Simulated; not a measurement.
# CsBr (Pm-3m): convergence with smearing width

Aim: find how far smearing width must go before the results for CsBr settle, at PBE. This setting moves, with any that are tied to it; all else stays.

Program: an electronic-structure code. These are calculated values, not measurements. Logs are shortened: lines on timing, memory, paths and dates and some standing lists are left out, and cuts for length are marked.

**1. The structure**

The structure is cubic, space group Pm-3m (No. 221). Conventional cell: a = 4.326 Å, b = 4.326 Å, c = 4.326 Å, α = 90.00°, β = 90.00°, γ = 90.00°. Around Cs (site symmetry m-3m) lie 8 Br at 3.75 Å. Around Br (site symmetry m-3m) lie 8 Cs at 3.75 Å.

The cell comes from a database or a generator and needn't be the stable form of this composition.

**2. With smearing width 0.3 eV**

File input.yaml:

```yaml
crystal:
  lattice:
    - [4.32562222, 0.0, 0.0]
    - [0.0, 4.32562222, 0.0]
    - [0.0, 0.0, 4.32562222]
  atoms:
    - { symbol: Cs, position: [0.0, 0.0, 0.0] }
    - { symbol: Br, position: [0.5, 0.5, 0.5] }
kpoints:
  mp_grid: { grid: [6, 6, 6] }
scf:
  occupations: { method: fermi_dirac, width: 0.3 }
hamiltonian:
  xc: pbe
  pseudopotentials: { kind: all_electron, lapw: { basis_error: 0.001 } }
output:
  forces: true
  stress: true
  eigenvalues: true
```

Potentials or basis: all-electron LAPW, scalar-relativistic.

The run is started by

```console
$ dft run input.yaml --threads 1 --pin off --max-ram 3072MiB --backend cpu --events-out ev --progress --plain --runs-dir out
```

It took 12 s on 1 thread of Intel Xeon at 2.50GHz (Skylake/Cascade Lake), shared host; peak memory 0.28 GiB.

Results:

| Property | Result |
| --- | --- |
| Free energy | -282814.2359 eV |
| Pressure | 0.6 GPa |
| Band gap on the k mesh | 4.42 eV, indirect (least direct gap 4.43 eV) |

**3. With smearing width 0.2 eV**

Changes to input.yaml since step 2:

```diff
@@ -11,3 +11,3 @@
 scf:
-  occupations: { method: fermi_dirac, width: 0.3 }
+  occupations: { method: fermi_dirac, width: 0.2 }
 hamiltonian:
```

Potentials or basis: all-electron LAPW, scalar-relativistic.

The run is started by

```console
$ dft run input.yaml --threads 1 --pin off --max-ram 3072MiB --backend cpu --events-out ev --progress --plain --runs-dir out
```

It took 11 s on 1 thread of Intel Xeon at 2.50GHz (Skylake/Cascade Lake), shared host; peak memory 0.28 GiB.

Results:

```
Free energy            : -282814.2357 eV
Pressure               : 0.6 GPa
Band gap on the k mesh : 4.42 eV, indirect (least direct gap 4.43 eV)
```

**4. With smearing width 0.15 eV**

Changes to input.yaml since step 3:

```diff
@@ -11,3 +11,3 @@
 scf:
-  occupations: { method: fermi_dirac, width: 0.2 }
+  occupations: { method: fermi_dirac, width: 0.15 }
 hamiltonian:
```

The run is started by

```console
$ dft run input.yaml --threads 1 --pin off --max-ram 3072MiB --backend cpu --events-out ev --progress --plain --runs-dir out
```

Run time: 11 s. Hardware: 1 thread of Intel Xeon at 2.50GHz (Skylake/Cascade Lake), shared host; peak memory 0.27 GiB.

What came out:

| Property | Result |
| --- | --- |
| Free energy | -282814.2357 eV |
| Pressure | 0.6 GPa |
| Band gap on the k mesh | 4.42 eV, indirect (least direct gap 4.43 eV) |

**5. With smearing width 0.1 eV**

Changes to input.yaml since step 4:

```diff
@@ -11,3 +11,3 @@
 scf:
-  occupations: { method: fermi_dirac, width: 0.15 }
+  occupations: { method: fermi_dirac, width: 0.1 }
 hamiltonian:
```

The run is started by

```console
$ dft run input.yaml --threads 1 --pin off --max-ram 3072MiB --backend cpu --events-out ev --progress --plain --runs-dir out
```

It took 11 s on 1 thread of Intel Xeon at 2.50GHz (Skylake/Cascade Lake), shared host; peak memory 0.27 GiB.

What came out:

```yaml
Free_energy: -282814.2357 eV
Pressure: 0.6 GPa
Band_gap_on_the_k_mesh: 4.42 eV, indirect (least direct gap 4.43 eV)
```

**6. With smearing width 0.05 eV**

Changes to input.yaml since step 5:

```diff
@@ -11,3 +11,3 @@
 scf:
-  occupations: { method: fermi_dirac, width: 0.1 }
+  occupations: { method: fermi_dirac, width: 0.05 }
 hamiltonian:
```

Potentials or basis: all-electron LAPW, scalar-relativistic.

The run is started by

```console
$ dft run input.yaml --threads 1 --pin off --max-ram 3072MiB --backend cpu --events-out ev --progress --plain --runs-dir out
```

Run time: 11 s. Hardware: 1 thread of Intel Xeon at 2.50GHz (Skylake/Cascade Lake), shared host; peak memory 0.27 GiB.

Results:

```yaml
Free_energy: -282814.2357 eV
Pressure: 0.6 GPa
Band_gap_on_the_k_mesh: 4.42 eV, indirect (least direct gap 4.43 eV)
```

**7. With smearing width 0.025 eV**

Changes to input.yaml since step 6:

```diff
@@ -11,3 +11,3 @@
 scf:
-  occupations: { method: fermi_dirac, width: 0.05 }
+  occupations: { method: fermi_dirac, width: 0.025 }
 hamiltonian:
```

The run is started by

```console
$ dft run input.yaml --threads 1 --pin off --max-ram 3072MiB --backend cpu --events-out ev --progress --plain --runs-dir out
```

Run time: 11 s. Hardware: 1 thread of Intel Xeon at 2.50GHz (Skylake/Cascade Lake), shared host; peak memory 0.27 GiB.

The run converged. Its results:

- Free energy: -282814.2357 eV
- Pressure: 0.6 GPa
- Band gap on the k mesh: 4.42 eV, indirect (least direct gap 4.43 eV)

**8. With smearing width 0.01 eV**

Changes to input.yaml since step 7:

```diff
@@ -11,3 +11,3 @@
 scf:
-  occupations: { method: fermi_dirac, width: 0.025 }
+  occupations: { method: fermi_dirac, width: 0.01 }
 hamiltonian:
```

Potentials or basis: all-electron LAPW, scalar-relativistic.

The run is started by

```console
$ dft run input.yaml --threads 1 --pin off --max-ram 3072MiB --backend cpu --events-out ev --progress --plain --runs-dir out
```

What it wrote:

```text
Warning: RAYON_NUM_THREADS=1 ignored (pool sized by the plan → 1); use --threads N
LAPW: plane waves up to 5.125 Å⁻¹, error target 1.0e-3 eV per atom; small_component_spin mean_spin; Br in spheres of 1.845 Å, 23 of its electrons in bands, Dirac shells []; Cs in spheres of 1.901 Å, 25 of its electrons in bands, Dirac shells [] (how accurate: hamiltonian.pseudopotentials.lapw.basis_error, Limitations)
Engine: dft, x86_64-unknown-linux-gnu
Pseudopotentials: kind: all_electron
Pseudopotential: Cs, LAPW, valence charge 25, lapw/all_electron/scalar/gaussian/Cs, Koelling and Harmon's equation, gaussian nucleus
Pseudopotential: Br, LAPW, valence charge 23, lapw/all_electron/scalar/gaussian/Br, Koelling and Harmon's equation, gaussian nucleus
Functional definition: PBE
  parameter kappa = 0.804
  parameter beta = 0.06672455060314922
  exchange = pbe_x(kappa = kappa, mu = beta*pi^2/3)
  correlation = pbe_c(beta = beta)
Crystal: 2 atoms, lattice volume = 80.937 Å³
Basis set: ecut = 100.0766103762276 eV, 179 PW (Γ), exchange–correlation at level 2
Bands: 29, of which v1, the nominal top of the filled ones, is band 24 counted from 1 (23 counted from 0)
Symmetry: 48 space group operations
Space group: Pm-3m (ITA 221), of the structure as read, at distance tolerance 4.3e-5 Å
k-points: 20 of 216
Non-local potential: Cs, projectors of the file, none
Non-local potential: Br, projectors of the file, none
Initial density: superposition of atomic densities (chi_scale 0.1, normalization cell, long waves kept (reshape's long-wave potential 0.00 eV rms))
Initial wavefunctions: plane waves of lowest kinetic energy (no species holds an atomic orbital)
Functional: x = pbe(κ = 0.804, μ = 0.2195149727645171), c = pbe(β = 0.06672455060314922)
iter 1 solved again at ethr=7.19e-4 eV; its pass at ethr=1.00e-1 eV (dr2=3.45e-1 eV) is discarded
SCF iter   1: F=—  HF=-282814.500328 eV  |F-HF|=—  |Δ(HF+E_count)|=         —  Δρ=1.17e-2  dr2=3.45e-1  ethr=7.19e-4  ⟨swp⟩=2.9  Hψ=3452  notcnv=0
preconditioner: auto → Resta (q_TF=auto, 2.501 Å⁻¹)  ε∞=2.6  [insulator: Δε(μ)=5.140 eV  Ē_g=12.294 eV  σ=0.010 eV  W_gap=1.00  n_scr=18 (ndim 8)  ℏωp=15.4 eV  f_vac=0.098  D(μ)=0.00/eV (n_scr^D=0)  ε∞_Penn≈2.6]
SCF iter   2: F=—  HF=-282814.237372 eV  |F-HF|=—  |Δ(HF+E_count)|=   2.63e-1  Δρ=5.66e-3  dr2=8.91e-2  ethr=7.18e-4  ⟨swp⟩=3.0  Hψ=2001  notcnv=0
SCF iter   3: F=—  HF=-282814.231797 eV  |F-HF|=—  |Δ(HF+E_count)|=   5.58e-3  Δρ=3.45e-3  dr2=3.45e-2  ethr=1.86e-4  ⟨swp⟩=2.1  Hψ=1939  notcnv=0  defer=1
iter 4 solved again at ethr=4.63e-6 eV; its pass at ethr=7.19e-5 eV (dr2=2.22e-3 eV) is discarded
SCF iter   4: F=—  HF=-282814.235374 eV  |F-HF|=—  |Δ(HF+E_count)|=   3.58e-3  Δρ=8.61e-4  dr2=2.22e-3  ethr=4.63e-6  ⟨swp⟩=2.0  Hψ=3185  notcnv=0
SCF iter   5: F=—  HF=-282814.235622 eV  |F-HF|=—  |Δ(HF+E_count)|=   2.48e-4  Δρ=2.02e-4  dr2=5.82e-5  ethr=4.63e-6  ⟨swp⟩=2.6  Hψ=1997  notcnv=0
SCF iter   6: F=—  HF=-282814.235723 eV  |F-HF|=—  |Δ(HF+E_count)|=   1.00e-4  Δρ=4.49e-5  dr2=1.94e-6  ethr=1.21e-7  ⟨swp⟩=3.0  Hψ=2041  notcnv=0
SCF iter   7: F=—  HF=-282814.235735 eV  |F-HF|=—  |Δ(HF+E_count)|=   1.27e-5  Δρ=2.59e-5  dr2=6.31e-7  ethr=4.04e-9  ⟨swp⟩=3.0  Hψ=1963  notcnv=0
SCF iter   8: F=-282814.235737 eV  HF=-282814.235737 eV  |F-HF|=8.13e-8  |Δ(HF+E_count)|=   1.81e-6  Δρ=5.59e-6  dr2=3.86e-8  ethr=1.32e-9  ⟨swp⟩=3.0  Hψ=2007  notcnv=0
SCF 1 converged in 8 iterations: F = -282814.235737 eV  dr2 = 3.86e-8
SCF converged after 8 iterations
Free energy (F): -282814.235737 eV
Harris-Foulkes:  -282814.235737 eV  (|F-HF|=8.13e-8)
Internal energy: -282814.235737 eV  (E = F + TS)
E sigma→0 (E₀):  -282814.235737 eV
Fermi energy:    7.417934 eV
--- Per-component energies (eV) ---
  E_band       = -3022.541201
  E_kinetic    = 297962.101589
  E_xc         = -7753.835327
  E_electrostatic = -573022.501999  (all electrons and nuclei)
  E_smearing   = -0.000000  (= −TS)
  E_closure    = 0.000000  (closes the sum)
  E_atoms      = -282808.241084  (free atoms, spherical and without spin; not in F)
  Σ components = -282814.235737   (vs F -282814.235737, Δ=0.00e0)
  Basis errors (estimates in eV, not in F): energy 3.6e-4 per atom: plane waves 3.2e-4 (1.6e-4 summed), levels above the bands 8.6e-262, relativity 3.7e-8, radial functions 4.0e-5, core shells 5.9e-7; eigenvalues (radial functions only) 2.7e-5; not estimated: angular momenta, meshes, grids; target (lapw.basis_error) 1.0e-3; muffin-tin radii Br 1.845 Å, Cs 1.901 Å
--- Forces (eV/Å), atoms counted from 1 ---
  atom   1  Cs    -0.00000000    -0.00000000     0.00000000
  atom   2  Br     0.00000000    -0.00000000     0.00000000
  max |Σ_I F_I| component: 6.57e-32 eV/Å
--- Stress (GPa, compression-positive) ---
        0.604385       0.000000       0.000000
        0.000000       0.604385       0.000000
        0.000000       0.000000       0.604385
  P = ⅓ Tr σ = 0.6044 GPa (6.044 kbar)
--- Band table (eV; the first three rows and the last of 20) ---
  k-point 0: bands = ["-159.7250", "-159.7250", "-159.7250", "-148.4554", "-148.4554", "-148.4554", "-61.9809", "-61.9809", "-61.9788", "-61.9788", "-61.9788", "-53.0207", "-53.0207", "-53.0207", "-53.0202", "-53.0202", "-14.5992", "-7.1355", "-1.2069", "-1.2069", "-1.2069", "5.1929", "5.1929", "5.1929", "9.6211", "10.1511", "10.1511", "14.2513", "14.2513"]
  k-point 1: bands = ["-159.7250", "-159.7250", "-159.7250", "-148.4554", "-148.4554", "-148.4554", "-61.9809", "-61.9808", "-61.9788", "-61.9788", "-61.9788", "-53.0207", "-53.0207", "-53.0207", "-53.0202", "-53.0202", "-14.5874", "-7.1377", "-1.3063", "-1.1834", "-1.1834", "4.8038", "5.1481", "5.1481", "10.2554", "10.3219", "10.7272", "14.0885", "14.0885"]
  k-point 2: bands = ["-159.7250", "-159.7250", "-159.7250", "-148.4554", "-148.4554", "-148.4554", "-61.9809", "-61.9808", "-61.9788", "-61.9788", "-61.9788", "-53.0207", "-53.0207", "-53.0207", "-53.0202", "-53.0202", "-14.5635", "-7.1435", "-1.4880", "-1.1353", "-1.1353", "4.1911", "5.0553", "5.0553", "10.7754", "11.5665", "12.0401", "13.9592", "13.9592"]
  k-point 19: bands = ["-159.7250", "-159.7250", "-159.7250", "-148.4554", "-148.4554", "-148.4554", "-61.9808", "-61.9808", "-61.9788", "-61.9788", "-61.9788", "-53.0207", "-53.0207", "-53.0207", "-53.0201", "-53.0201", "-14.4713", "-6.9681", "-1.5848", "-1.5848", "-1.5848", "4.0884", "4.0884", "4.0884", "13.4062", "13.4062", "13.4062", "14.2278", "14.2278"]
```

Wall time 11 s (1 thread of Intel Xeon at 2.50GHz (Skylake/Cascade Lake), shared host); peak memory 0.27 GiB.

Results:

```
Free energy            : -282814.2357 eV
Pressure               : 0.6 GPa
Band gap on the k mesh : 4.42 eV, indirect (least direct gap 4.43 eV)
```

**9. Summary**

| smearing width | energy less the tightest run, at zero smearing (meV/atom) | SCF cycles | CPU time (s) | peak memory (GiB) |
| --- | --- | --- | --- | --- |
| 0.3 eV | 0.24 | 8 | 11 | 0.28 |
| 0.2 eV | 0.00 | 8 | 10 | 0.28 |
| 0.15 eV | 0.00 | 8 | 10 | 0.27 |
| 0.1 eV | 0.00 | 8 | 10 | 0.27 |
| 0.05 eV | 0.00 | 8 | 11 | 0.27 |
| 0.025 eV | 0.00 | 8 | 10 | 0.27 |
| 0.01 eV | 0.00 | 8 | 10 | 0.27 |

Against the tightest run, the energy stays within 1 meV/atom from 0.3 eV on. The tightest run that finished is the yardstick and may itself not be fully converged.

Caveats: spin-orbit coupling is left out, which moves the levels of the heavy elements.
